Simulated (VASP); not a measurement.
BaO2, 3 atoms in the cell. Symmetry: Cmmm, No. 65, orthorhombic system. The conventional cell has a = 3.934 Å, b = 8.040 Å, c = 3.664 Å, α = 90.00°, β = 90.00°, γ = 90.00°. Ba (site symmetry mmm) is surrounded by 8 O at 2.80 Å. O (site symmetry m2m) has 1 O at 1.55 Å as nearest neighbours. The cell comes from a database or a generator and needn't be the stable form of this composition. The cell isn't the ideal one: strain +0.0150 x Voigt [1, 1, 0, 0, 0, 0], atoms carried along.

| Item | Value |
| --- | --- |
| Program | VASP 6.6.1 |
| Task | single point |
| Functional | LDA |
| Potentials or basis | VASP PAW LDA potentials, release 64 (Ba_sv, O) |
| Cutoff | 520 eV |
| k mesh | 8 × 8 × 8 |
| Occupations | gaussian, width 0.05 eV |
| Spin | no spin polarisation |
| Dipole correction | no |
| Further INCAR settings | ALGO = Fast; EDIFF = 1e-06; NBANDS = 18 |

Potentials or basis: VASP PAW LDA potentials, release 64 (Ba_sv, O).

Launch:

```sh
$ cat potpaw_LDA.64/Ba_sv/POTCAR potpaw_LDA.64/O/POTCAR > POTCAR
$ mpirun -np 1 vasp_std > vasp.out
```

Hardware: 1 thread of Intel(R) Xeon(R) Platinum 8259CL CPU @ 2.50GHz (Skylake/Cascade Lake), on a shared host.

Problem. Estimate the wall time of this run.

Solution. It took 100 s on 1 thread of Intel(R) Xeon(R) Platinum 8259CL CPU @ 2.50GHz (Skylake/Cascade Lake), with other jobs on the host, peak memory 0.23 GiB. Counts: scf iterations 17, k points 105.
